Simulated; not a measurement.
A plane-wave DFT run (scalar-relativistic PAW potentials unless the input names others): input and command.

```yaml
crystal:
  lattice:
    - [3.1976457435, 0.0, 0.0]
    - [-1.5988228718, 2.7692424462, 0.0]
    - [0.0, 0.0, 5.22870971]
  atoms:
    - { symbol: Co, position: [0.0, 0.0, 0.0053186243], spin: -2.32 }
    - { symbol: Co, position: [0.3333333333, 0.6666666667, 0.505318932], spin: 2.32 }
    - { symbol: O, position: [0.0, 0.0, 0.3696887729], spin: 0.17 }
    - { symbol: O, position: [0.3333333333, 0.6666666667, 0.8696746708], spin: -0.17 }
basis:
  ecutwfc: 420
kpoints:
  mp_grid: { grid: [0, 12, 8] }
hamiltonian:
  xc: pbe
scf:
  occupations: { method: gaussian, width: 0.01 }
  max_iter: 50
output:
  forces: true
  eigenvalues: true
  stress: true
magnetization:
  spin_polarized: true
```

```bash
dft run input.yaml --threads 1 --pin off --max-ram 2560MiB --backend cpu --events-out ev --progress --plain --runs-dir out
```

Problem. What will the program do with this input?

Solution. The program refuses it, because of a mesh with a zero (kpoints.mp_grid.grid: [12, 12, 8] → [0, 12, 8]). With the sound run's settings it is accepted.

Abridged log:
```
Error: invalid value for `kpoints.mp_grid.grid`: each dimension must be in 1..=255
```